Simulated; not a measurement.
Cu3Sb under changes of volume

One of the cells (15.083 Å³/atom); the others are scaled copies at fixed shape and fractional positions:

```
Sb Cu
1.0
     0.00000    3.11295    3.11295
     3.11295    0.00000    3.11295
     3.11295    3.11295    0.00000
Sb Cu
1 3
Direct
  0.00000 0.00000 0.00000
  0.75000 0.75000 0.75000
  0.25000 0.25000 0.25000
  0.50000 0.50000 0.50000
```

The cell comes from a database or a generator and needn't be the stable form of this composition.

| Item | Value |
| --- | --- |
| Program | unnamed code |
| Functional | PBE |
| Potentials or basis | built-in PAW |
| Cutoff | 420 eV (not typed: the program's choice for these potentials) |
| k mesh | 7 × 7 × 7 |
| Occupations | fermi-dirac, width 0.05 eV |
| Spin | no spin polarisation |

```tsv
volume (Å³/atom)	energy over the lowest point (meV/atom)	pressure (GPa)
14.178	?	?
14.480	14.64	6.2
14.781	5.42	3.6
15.083	0.69	1.4
15.385	0.00	-0.6
15.686	2.88	-2.4
15.988	8.96	-4.0
```

Problem. What does the run at 14.178 Å³/atom give?

Solution. Energy over the lowest point 28.92 meV/atom; pressure 9.0 GPa.

Worked out: A Birch-Murnaghan fit of order 3 (a polynomial in V^(-2/3)) to the other rows has its minimum at 15.29 Å³/atom with B0 = V·E''(V) = 100 GPa and B' = 4.9. It gives 28.98 meV/atom at 14.178 Å³/atom, against the run's 28.92, and -dE/dV = 9.1 GPa, against 9.0.

Energies are extrapolated to zero smearing.

Time and hardware: 7 timed runs behind this (PBE single point; inputs of 4 atoms) took 1.6 to 2.4 s of wall time each (median 1.8 s), on 2 threads of Arm Neoverse V2. Launch command: `dft run input.yaml --threads 2 --pin off --max-ram 5120MiB --backend cpu --events-out ev --progress --plain --runs-dir out`. The hosts were shared with other jobs. The program was a development build.
